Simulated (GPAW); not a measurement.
# TaRu (P4/mmm) in GPAW: reference runs

Reference runs on TaRu: the cell as given and a disturbed copy.

All numbers are computed with GPAW 26.7.0; they aren't measurements. Logs are shortened: lines on timing, memory, paths and dates and some standing lists are left out, and cuts for length are marked. The log counts tension as positive stress, the text compression.

### Step 1. The crystal as given

The structure is tetragonal, space group P4/mmm (No. 123). The conventional cell has a = 3.053 Å, b = 3.053 Å, c = 3.389 Å, α = 90.00°, β = 90.00°, γ = 90.00°. Ta (site symmetry 4/mmm) is surrounded by 8 Ru at 2.74 Å and 4 Ta at 3.05 Å. Ru (site symmetry 4/mmm) is surrounded by 8 Ta at 2.74 Å and 4 Ru at 3.05 Å.

### Step 2. Single point, PBEsol

The input, run.py:

```python
from ase import Atoms
from ase.dft.bandgap import bandgap
from ase.io import write
from ase.units import GPa
from gpaw import GPAW, PW, setup_paths

setup_paths.insert(0, '.')

atoms = Atoms(['Ta', 'Ru'],
              cell=[[3.053, 0.0, 0.0],
                    [0.0, 3.053, 0.0],
                    [0.0, 0.0, 3.389]],
              scaled_positions=[[0.5, 0.5, 0.5],
                                [0.0, 0.0, 0.0]],
              pbc=True)

calc = GPAW(mode=PW(600),
            xc='PBEsol',
            kpts={'size': (9, 9, 8), 'gamma': True},
            occupations={'name': 'fermi-dirac', 'width': 0.05},
            nbands=28,
            convergence={'density': 1e-05, 'energy': 1e-05},
            maxiter=150,
            txt='gpaw.txt')
atoms.calc = calc
energy = atoms.get_potential_energy()
forces = atoms.get_forces()
stress = atoms.get_stress()
calc.write('gs.gpw')
write('result.traj', atoms)
print(f'Energy: {energy:.6f} eV')
print('Forces (eV/A):')
print(forces.round(4))
print('Stress (GPa):', (stress / GPa).round(3))
print('Fermi level:', round(calc.get_fermi_level(), 4), 'eV')
print(f'Gap: {bandgap(calc)[0]:.4f} eV, direct: {bandgap(calc, direct=True)[0]:.4f} eV')
```

Potentials or basis: PAW data sets generated in the run's folder for this functional, pw.

On the command line:

```bash
$ gpaw-setup -f PBEsol Ru Ta
$ OMP_NUM_THREADS=1 python run.py
```

gpaw.txt:

```text
__  _  _
 | _ |_)|_||  |
 |__||  | ||/\| - 26.7.0

Input parameters:
  mode=PW(ecut=600.0),
  convergence={'density': 1e-05, 'energy': 1e-05},
  kpts=MonkhorstPack(size=(9, 9, 8), gamma=True),
  maxiter=150,
  nbands=28,
  occupations=Occupations(name='fermi-dirac', width=0.05),
  xc=XC(name='PBEsol')

Diagonalizing LCAO Hamiltonian
Converting LCAO to pw mode
   .-------.
  /|       |
 * |       |
 | |  Ta   |
 | .-------.
 |/       /
 Ru------*

Atoms  # Å, Bohr magnetons
|   | symbol |        x |        y |        z |    initial magnetic moments |
|---|--------|----------|----------|----------|-----------------------------|
| 0 |     Ta | 1.526500 | 1.526500 | 1.694500 | ( 0.0000,  0.0000,  0.0000) |
| 1 |     Ru | 0.000000 | 0.000000 | 0.000000 | ( 0.0000,  0.0000,  0.0000) |

Unit cell  # Å
| periodic |        x |        y |        z |  lengths |    angles |
|----------|----------|----------|----------|----------|-----------|
|      yes | 3.053000 | 0.000000 | 0.000000 | 3.053000 | 90.000000 |
|      yes | 0.000000 | 3.053000 | 0.000000 | 3.053000 | 90.000000 |
|      yes | 0.000000 | 0.000000 | 3.389000 | 3.389000 | 90.000000 |

Number of symmetries: 16
Symmetry operations  # r_c * U_cc + t_c -> r_c
|    | kind |            matrix            |
|----|------|------------------------------|
|  0 |  E   |  1, 0, 0,  0, 1, 0,  0, 0, 1 |
|  1 |  σ   |  1, 0, 0,  0, 1, 0,  0, 0,-1 |
|  2 |  σ   |  1, 0, 0,  0,-1, 0,  0, 0, 1 |
|  3 |  C2  |  1, 0, 0,  0,-1, 0,  0, 0,-1 |
|  4 |  σ   |  0, 1, 0,  1, 0, 0,  0, 0, 1 |
|  5 |  C2  |  0, 1, 0,  1, 0, 0,  0, 0,-1 |
|  6 |  C4  |  0, 1, 0, -1, 0, 0,  0, 0, 1 |
|  7 |  S4  |  0, 1, 0, -1, 0, 0,  0, 0,-1 |
|  8 |  C4  |  0,-1, 0,  1, 0, 0,  0, 0, 1 |
|  9 |  S4  |  0,-1, 0,  1, 0, 0,  0, 0,-1 |
| 10 |  σ   |  0,-1, 0, -1, 0, 0,  0, 0, 1 |
| 11 |  C2  |  0,-1, 0, -1, 0, 0,  0, 0,-1 |
| 12 |  σ   | -1, 0, 0,  0, 1, 0,  0, 0, 1 |
| 13 |  C2  | -1, 0, 0,  0, 1, 0,  0, 0,-1 |
| 14 |  C2  | -1, 0, 0,  0,-1, 0,  0, 0, 1 |
| 15 |  i   | -1, 0, 0,  0,-1, 0,  0, 0,-1 |

BZ-sampling:
  Number of BZ points: 648
  Number of IBZ points: 75

  Monkhorst-Pack size: [9, 9, 8]
  Monkhorst-Pack shift: [0.0, 0.0, 0.0625]

K-points  # in reciprocal-cell coordinates
|     |                                coordinates |     weight |
|-----|--------------------------------------------|------------|
|   0 | (  0.00000000,   0.00000000,   0.00000000) | 0.00154321 |
|   1 | (  0.00000000,   0.00000000,   0.12500000) | 0.00308642 |
|   2 | (  0.00000000,   0.00000000,   0.25000000) | 0.00308642 |
|   3 | (  0.00000000,   0.00000000,   0.37500000) | 0.00308642 |
|   4 | (  0.00000000,   0.00000000,   0.50000000) | 0.00154321 |
|   5 | (  0.11111111,   0.00000000,   0.00000000) | 0.00617284 |
|   6 | (  0.11111111,   0.00000000,   0.12500000) | 0.01234568 |
|   7 | (  0.11111111,   0.00000000,   0.25000000) | 0.01234568 |
|   8 | (  0.11111111,   0.00000000,   0.37500000) | 0.01234568 |
|   9 | (  0.11111111,   0.00000000,   0.50000000) | 0.00617284 |
| ... |                                            |            |
|  74 | (  0.44444444,   0.44444444,   0.50000000) | 0.00617284 |

Plane wave coefficients: 1067
Cutoff: 600.0 eV

Spin-components: 1 (collinear spins)
Bands:           28
Projectors:      12
Spin-degeneracy: 2
Datatype:        complex128

Parallelization:
  kpt:    1
  domain: 1
  band:   1

Density:
  Valence electrons: 29.0
  Components: 1
  Grid points: [18 18 20]
  Charge: 0.0  # |e|

Potential:
  Grid points: [18 18 20]

species:
  Ta:
    name:    Tantalum
    Z:       73.0
    valence: 13
    core:    60
    charge:  0.0  # [|e|]
    compensation charges:
      type: gauss
      rc: 0.42  # [Å]
      lmax: 2
    cutoffs:
      filter: 2.36  # [Å]
      core: 3.45  # [Å]
    projectors
    | kind |    occ | energy [eV] | rcut [Å] |
    |------|--------|-------------|----------|
    |   5s |  2.000 |     -72.818 |    1.365 |
    |   6s |  2.000 |      -5.457 |    1.365 |
    |   5p |  6.000 |     -39.444 |    1.349 |
    |   6p |  0.000 |      -1.369 |    1.349 |
    |   5d |  3.000 |      -3.632 |    1.307 |
    |    d |        |      23.579 |    1.307 |

    Using partial waves for Ta as LCAO basis

  Ru:
    name:    Ruthenium
    Z:       44.0
    valence: 16
    core:    28
    charge:  0.0  # [|e|]
    compensation charges:
      type: gauss
      rc: 0.39  # [Å]
      lmax: 2
    cutoffs:
      filter: 2.16  # [Å]
      core: 1.30  # [Å]
    projectors
    | kind |    occ | energy [eV] | rcut [Å] |
    |------|--------|-------------|----------|
    |   4s |  2.000 |     -76.260 |    1.281 |
    |   5s |  1.000 |      -4.265 |    1.281 |
    |   4p |  6.000 |     -46.387 |    1.286 |
    |   5p |  0.000 |      -0.866 |    1.286 |
    |   4d |  7.000 |      -5.218 |    1.254 |
    |    d |        |      21.994 |    1.254 |

    Using partial waves for Ru as LCAO basis

Reference energy: -547228.179055  # eV

eigensolver:
  PPCG
  Converge bands: occupied
  niter=2

density mixing:
  MSR1-Mixer
  Pratt-step length: 0.05
  Maximum mixing coefficient: 0.75
  Old densities: 10
  SVD Regularization: 0.005
  Good broyden scale: 1.0
  Trust region scale: 1.0
  Backstep threshold: 4.0
  History deletion threshold: 6.0
  Fourier metric: weight=20.0, sigma=0.015

occupation numbers:
  Fermi-Dirac:
    width: 0.0500  # eV

poisson solver:
  ecut: 4800.0  # eV

xc functional:
  name: PBEsol with 2 nearest neighbor stencil

convergence criteria:
- Maximum integral of absolute [dens]ity change: 1e-05 electrons / valence electron
- Maximum [total energy] change in last 3 cyles: 1e-05 eV / valence electron
- Maximum integral of absolute [eigenst]ate change: 4e-08 eV^2 / valence electron
maximum number of iterations: 150

SCF iterations
|iter     | |      energy | eigst |  dens |
|---------|-|-------------|-------|-------|
|iter:   1| |  -22.864436 | +0.12 |       |
|iter:   2| |  -22.406224 | -2.66 | -1.08 |
|iter:   3| |  -21.712942 | -2.12 | -1.15 |
|iter:   4| |  -21.548798 | -2.36 | -1.46 |
|iter:   5| |  -21.548268 | -3.97 | -2.08 |
|iter:   6| |  -21.548917 | -4.30 | -2.38 |
|iter:   7| |  -21.548920 | -6.13 | -3.52 |
|iter:   8| |  -21.548920c| -7.53c| -3.98 |
|iter:   9| |  -21.548920c| -8.25c| -4.46 |
|iter:  10| |  -21.548920c| -8.95c| -5.29c|

Converged in 10 steps
Energy contributions relative to reference atoms: (reference = -547228.179055)

Energy contributions:
  Kinetic:           0.980012
  Coulomb:          -6.105632
  Zero:             -0.400147
  External:          0.000000
  Xc:              -16.012484
  Entropy:          -0.021340
  Spinorbit:         0.000000
  ----------------------------
  Free energy:     -21.559590
  Extrapolated:    -21.548920

dipole moment: (-10.691913, -10.691913, -11.868619)  # |e|*Ang

Fermi level: 13.088
Eigenvalues  # (at kpt = [0.000, 0.000, 0.000])
| band index |      eig [eV] | occ [0-2] |
|------------|---------------|-----------|
|          0 |       -59.792 |     2.000 |
|        ... |               |           |
|          6 |       -21.646 |     2.000 |
|          7 |       -21.646 |     2.000 |
|          8 |         4.419 |     2.000 |
|          9 |         7.225 |     2.000 |
|         10 |         7.450 |     2.000 |
|         11 |        10.722 |     2.000 |
[... 8 lines left out ...]
|         20 |        22.417 |     0.000 |
|         21 |        22.417 |     0.000 |
|        ... |               |           |
|         27 |        34.144 |     0.000 |

No gap
No difference between direct/indirect transitions

Forces  # eV/Ang
|       x |       y |       z |
|---------|---------|---------|
| 0.00000 | 0.00000 | 0.00000 |  # Ta   0
| 0.00000 | 0.00000 | 0.00000 |  # Ru   1

Stress tensor  # eV/Ang^3
|        x |        y |        z |
|----------|----------|----------|
| 0.032930 | 0.000000 | 0.000000 |
| 0.000000 | 0.032930 | 0.000000 |
| 0.000000 | 0.000000 | 0.027046 |

# Writing to gs.gpw (mode='')
```

Wall time 39 s (1 thread of Arm Neoverse V2, shared host); peak memory 0.18 GiB.

Results:

- Free energy: -21.5596 eV
- Pressure: -5.0 GPa
- Band gap on the k mesh: none (metal or under the smearing width)

### Step 3. Single point, PBEsol (atoms moved at random, drawn with an rms of 0.05 Å)

run.py: that of step 2 with these lines changed.

```diff
@@ -12,4 +12,4 @@
                     [0.0, 0.0, 3.389]],
-              scaled_positions=[[0.5, 0.5, 0.5],
-                                [0.0, 0.0, 0.0]],
+              scaled_positions=[[0.501836, 0.508851, 0.484681],
+                                [0.001017, -0.006649, -0.003592]],
               pbc=True)
```

Potentials or basis: PAW data sets generated in the run's folder for this functional, pw.

On the command line:

```bash
$ gpaw-setup -f PBEsol Ru Ta
$ OMP_NUM_THREADS=1 python run.py
```

gpaw.txt:

```text
__  _  _
 | _ |_)|_||  |
 |__||  | ||/\| - 26.7.0

Input parameters:
  mode=PW(ecut=600.0),
  convergence={'density': 1e-05, 'energy': 1e-05},
  kpts=MonkhorstPack(size=(9, 9, 8), gamma=True),
  maxiter=150,
  nbands=28,
  occupations=Occupations(name='fermi-dirac', width=0.05),
  xc=XC(name='PBEsol')

Diagonalizing LCAO Hamiltonian
Converting LCAO to pw mode
   Ru------.
  /|       |
 * |       |
 | |  Ta   |
 | .-------.
 |/       /
 *-------*

Atoms  # Å, Bohr magnetons
|   | symbol |        x |         y |         z |    initial magnetic moments |
|---|--------|----------|-----------|-----------|-----------------------------|
| 0 |     Ta | 1.532105 |  1.553522 |  1.642584 | ( 0.0000,  0.0000,  0.0000) |
| 1 |     Ru | 0.003105 | -0.020299 | -0.012173 | ( 0.0000,  0.0000,  0.0000) |

Unit cell  # Å
| periodic |        x |        y |        z |  lengths |    angles |
|----------|----------|----------|----------|----------|-----------|
|      yes | 3.053000 | 0.000000 | 0.000000 | 3.053000 | 90.000000 |
|      yes | 0.000000 | 3.053000 | 0.000000 | 3.053000 | 90.000000 |
|      yes | 0.000000 | 0.000000 | 3.389000 | 3.389000 | 90.000000 |

Number of symmetries: 1
Symmetry operations  # r_c * U_cc + t_c -> r_c
|   | kind |            matrix            |
|---|------|------------------------------|
| 0 |  E   |  1, 0, 0,  0, 1, 0,  0, 0, 1 |

BZ-sampling:
  Number of BZ points: 648
  Number of IBZ points: 325

  Monkhorst-Pack size: [9, 9, 8]
  Monkhorst-Pack shift: [0.0, 0.0, 0.0625]

K-points  # in reciprocal-cell coordinates
[... 117 lines left out ...]

convergence criteria:
- Maximum integral of absolute [dens]ity change: 1e-05 electrons / valence electron
- Maximum [total energy] change in last 3 cyles: 1e-05 eV / valence electron
- Maximum integral of absolute [eigenst]ate change: 4e-08 eV^2 / valence electron
maximum number of iterations: 150

SCF iterations
|iter     | |      energy | eigst |  dens |
|---------|-|-------------|-------|-------|
|iter:   1| |  -22.851933 | +0.12 |       |
|iter:   2| |  -22.393872 | -2.66 | -1.08 |
|iter:   3| |  -21.704703 | -2.13 | -1.15 |
|iter:   4| |  -21.539557 | -2.35 | -1.46 |
|iter:   5| |  -21.539075 | -3.98 | -2.08 |
|iter:   6| |  -21.539728 | -4.29 | -2.38 |
|iter:   7| |  -21.539734 | -6.19 | -3.54 |
|iter:   8| |  -21.539734c| -7.49c| -3.99 |
|iter:   9| |  -21.539734c| -8.30c| -4.48 |
|iter:  10| |  -21.539734c| -8.77c| -5.23c|

Converged in 10 steps
Energy contributions relative to reference atoms: (reference = -547228.179055)

Energy contributions:
  Kinetic:           1.243851
  Coulomb:          -6.317143
  Zero:             -0.401712
  External:          0.000000
  Xc:              -16.054306
  Entropy:          -0.020847
  Spinorbit:         0.000000
  ----------------------------
  Free energy:     -21.550157
  Extrapolated:    -21.539734

dipole moment: (-10.639753, 10.509470, 11.623168)  # |e|*Ang

Fermi level: 13.086
Eigenvalues  # (at kpt = [0.000, 0.000, 0.000])
| band index |      eig [eV] | occ [0-2] |
|------------|---------------|-----------|
|          0 |       -59.793 |     2.000 |
|        ... |               |           |
|          6 |       -21.642 |     2.000 |
|          7 |       -21.641 |     2.000 |
|          8 |         4.421 |     2.000 |
|          9 |         7.226 |     2.000 |
|         10 |         7.448 |     2.000 |
|         11 |        10.715 |     2.000 |
[... 8 lines left out ...]
|         20 |        22.420 |     0.000 |
|         21 |        22.450 |     0.000 |
|        ... |               |           |
|         27 |        34.150 |     0.000 |

No gap
No difference between direct/indirect transitions

Forces  # eV/Ang
|        x |        y |        z |
|----------|----------|----------|
| -0.01250 | -0.23559 |  0.19298 |  # Ta   0
|  0.01250 |  0.23560 | -0.19298 |  # Ru   1

Stress tensor  # eV/Ang^3
|         x |         y |        z |
|-----------|-----------|----------|
|  0.030592 | -0.000039 | 0.000006 |
| -0.000039 |  0.031606 | 0.000254 |
|  0.000006 |  0.000254 | 0.025367 |

# Writing to gs.gpw (mode='')
```

Run time: 2.6 min. Hardware: 1 thread of Arm Neoverse V2, shared host; peak memory 0.36 GiB.

What came out:

- Free energy: -21.5502 eV
- Pressure: -4.7 GPa
- Largest force: 0.305 eV/Å
- Band gap on the k mesh: none (metal or under the smearing width)

Forces in eV/Å, atoms in the order of the input:
```
Ta  -0.012 -0.236  0.193
Ru   0.013  0.236 -0.193
```

Levels at points of the mesh, in eV from the Fermi level:
```tsv
k point	band 12	band 13	band 14	band 15	band 16	band 17
(0.00, 0.00, 0.00)	-2.37	-2.36	-1.51	0.40	1.71	4.27
(0.00, 0.00, 0.50)	-2.59	-1.84	-1.75	-0.87	-0.01	0.80
```
